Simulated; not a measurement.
## TlCl, space group Fm-3m: a short molecular-dynamics run, step by step

Computed with an electronic-structure code, Python API.

Contents of `POSCAR`:
```text
TlCl
1.0
   0.00000000    3.21955076    3.21955076
   3.21955076    0.00000000    3.21955076
   3.21955076    3.21955076    0.00000000
Tl Cl
1 1
Direct
   0.00000000    0.00000000    0.00000000
   0.50000000    0.50000000    0.50000000
```

Notebook, run cell by cell (the value of a cell's last expression is shown):

**Cell 1**
```python
from dataclasses import dataclass
import warnings

import dft
from ase.io import read
import numpy as np


@dataclass
class Settings:
    functional: str = 'pbesol'
    occupations: str = 'Fixed'
    n_steps: int = 25
    temperature_k: int = 100
```

**Cell 2**
```python
opts = Settings()
```

**Cell 3**
```python
warnings.simplefilter('ignore', dft.DeckWarning)
```

**Cell 4**
```python
atoms = read('POSCAR', format='vasp')
xtal = dft.Crystal.from_ase(atoms)
```

**Cell 5**
```python
model = (
    xtal.supercell(2, 2, 1).calculation()
    .functional(opts.functional)
    .kpoints(2)
    .occupations(opts.occupations)
    .md('nve', timestep=2.0, steps=opts.n_steps, temperature=opts.temperature_k, initial_velocities='maxwell_boltzmann', seed=74)
)
steps = []
```

**Cell 6**
```python
def collect(event):
    if event['event'] == 'md_step':
        steps.append(event['data'])
```

**Cell 7**
```python
done = model.session().plan().execute(on_event=collect)
summary = done.report
```

**Cell 8**
```python
summary['kpoints_frac'][:4]
```
Output:
```text
[[0.0, 0.0, 0.0], [0.0, 0.0, -0.5], [0.0, -0.5, 0.0], [0.0, -0.5, -0.5]]
```

**Cell 9**
```python
summary['kweights']
```
Output:
```text
[0.125, 0.125, 0.125, 0.125, 0.125, 0.125, 0.125, 0.125]
```

**Cell 10**
```python
for s in steps[::2]:
    print('%3d %7.1f fs  total %.4f eV  T %6.1f K' % (s['step'], s['time_fs'], s['lagrangian_ev'] + s['e_kin_ev'], s['temperature_k']))
```
Output:
```text
  0     0.0 fs  total -49433.1108 eV  T  100.0 K
  2     4.0 fs  total -49433.1108 eV  T   99.7 K
  4     8.0 fs  total -49433.1108 eV  T   98.9 K
  6    12.0 fs  total -49433.1108 eV  T   97.6 K
  8    16.0 fs  total -49433.1108 eV  T   95.8 K
 10    20.0 fs  total -49433.1108 eV  T   93.6 K
 12    24.0 fs  total -49433.1108 eV  T   91.1 K
 14    28.0 fs  total -49433.1108 eV  T   88.3 K
 16    32.0 fs  total -49433.1108 eV  T   85.4 K
 18    36.0 fs  total -49433.1108 eV  T   82.4 K
 20    40.0 fs  total -49433.1108 eV  T   79.4 K
 22    44.0 fs  total -49433.1108 eV  T   76.5 K
 24    48.0 fs  total -49433.1108 eV  T   73.7 K
```

**Cell 11**
```python
temperature = np.array([s['temperature_k'] for s in steps])
print(f'mean temperature of the second half {temperature[len(steps) // 2 :].mean():.1f} K')
```
Output:
```text
mean temperature of the second half 81.0 K
```

**Cell 12**
```python
with open('trajectory.xyz', 'w') as handle:
    for s in steps[::5]:
        handle.write(f'{len(s["positions_ang"])}\nt = {s["time_fs"]} fs\n')
        for site, xyz in zip(done.lattice.sites, s['positions_ang']):
            handle.write('{} {:.4f} {:.4f} {:.4f}\n'.format(site.symbol, *xyz))
```

**Cell 13**
```python
print('last positions (A) and velocities (A/fs)')
for site, xyz, vel in zip(done.lattice.sites, steps[-1]['positions_ang'], steps[-1]['velocities_ang_fs']):
    print(f'{site.symbol:2s}', ' '.join(f'{v:8.4f}' for v in xyz), ' ', ' '.join(f'{v:9.5f}' for v in vel))
```
Output:
```text
last positions (A) and velocities (A/fs)
Tl   0.0004   0.0383   0.0377     0.00004   0.00072   0.00071
Cl   3.2054   3.1902   3.2294     0.00035  -0.00099  -0.00012
Tl   3.1439  -0.0215   3.2058    -0.00146  -0.00045  -0.00030
Cl   6.4199   3.2543   6.4769    -0.00027   0.00049   0.00038
Tl   0.0130   3.2321   3.2079     0.00024   0.00026  -0.00019
Cl   3.1809   6.4390   6.4489    -0.00080   0.00021   0.00058
Tl   3.2709   3.2046   6.4268     0.00097  -0.00026  -0.00022
Cl   6.5743   6.3510   9.6012     0.00198  -0.00126  -0.00088
```

**Cell 14**
```python
kept = np.array([s['conserved_ev'] for s in steps], float)
print(f'conserved energy drifts by {1000 * (kept[-1] - kept[0]) / len(done.lattice.sites):+.3f} meV/atom')
```
Output:
```text
conserved energy drifts by +0.002 meV/atom
```

`trajectory.xyz`, as written:
```text
8
t = 0.0 fs
Tl 0.0000 0.0000 0.0000
Cl 3.2196 3.2196 3.2196
Tl 3.2196 0.0000 3.2196
Cl 6.4391 3.2196 6.4391
Tl 0.0000 3.2196 3.2196
Cl 3.2196 6.4391 6.4391
Tl 3.2196 3.2196 6.4391
Cl 6.4391 6.4391 9.6587
8
t = 10.0 fs
Tl -0.0001 0.0079 0.0078
Cl 3.2134 3.2158 3.2231
Tl 3.2042 -0.0042 3.2169
Cl 6.4347 3.2276 6.4487
Tl 0.0027 3.2220 3.2170
Cl 3.2120 6.4380 6.4390
Tl 3.2301 3.2164 6.4365
Cl 6.4700 6.4189 9.6457
8
t = 20.0 fs
Tl -0.0001 0.0157 0.0155
Cl 3.2082 3.2115 3.2263
Tl 3.1888 -0.0084 3.2143
Cl 6.4305 3.2353 6.4577
Tl 0.0054 3.2244 3.2145
Cl 3.2044 6.4372 6.4395
Tl 3.2406 3.2132 6.4339
Cl 6.4998 6.3993 9.6332
8
t = 30.0 fs
Tl -0.0001 0.0235 0.0231
Cl 3.2047 3.2061 3.2286
Tl 3.1737 -0.0127 3.2115
Cl 6.4265 3.2425 6.4656
Tl 0.0080 3.2269 3.2121
Cl 3.1967 6.4369 6.4410
Tl 3.2509 3.2102 6.4314
Cl 6.5276 6.3811 9.6214
8
t = 40.0 fs
Tl 0.0001 0.0310 0.0305
Cl 3.2036 3.1991 3.2298
Tl 3.1587 -0.0171 3.2087
Cl 6.4229 3.2489 6.4721
Tl 0.0105 3.2295 3.2099
Cl 3.1889 6.4375 6.4440
Tl 3.2610 3.2073 6.4290
Cl 6.5527 6.3649 9.6106
8
t = 50.0 fs
Tl 0.0004 0.0383 0.0377
Cl 3.2054 3.1902 3.2294
Tl 3.1439 -0.0215 3.2058
Cl 6.4199 3.2543 6.4769
Tl 0.0130 3.2321 3.2079
Cl 3.1809 6.4390 6.4489
Tl 3.2709 3.2046 6.4268
Cl 6.5743 6.3510 9.6012
```

What to keep in mind:
- Total energies depend on the potentials; only differences at equal settings carry meaning.
- Energy and stress may still move on a finer k-point mesh.
- Spin-orbit coupling, which matters for elements this heavy, is left out.
- The structure comes from a database of computed cells and needn't be a stable or known phase.
- A small cell, a coarse mesh and a very short run: it shows the set-up and gives no equilibrium averages.
- Wall time of the script: 80 s on 1 thread of Arm Neoverse V1, with other jobs on the host, peak memory 0.66 GiB.

(Lines on the test bed's own set-up are left out of the output.)
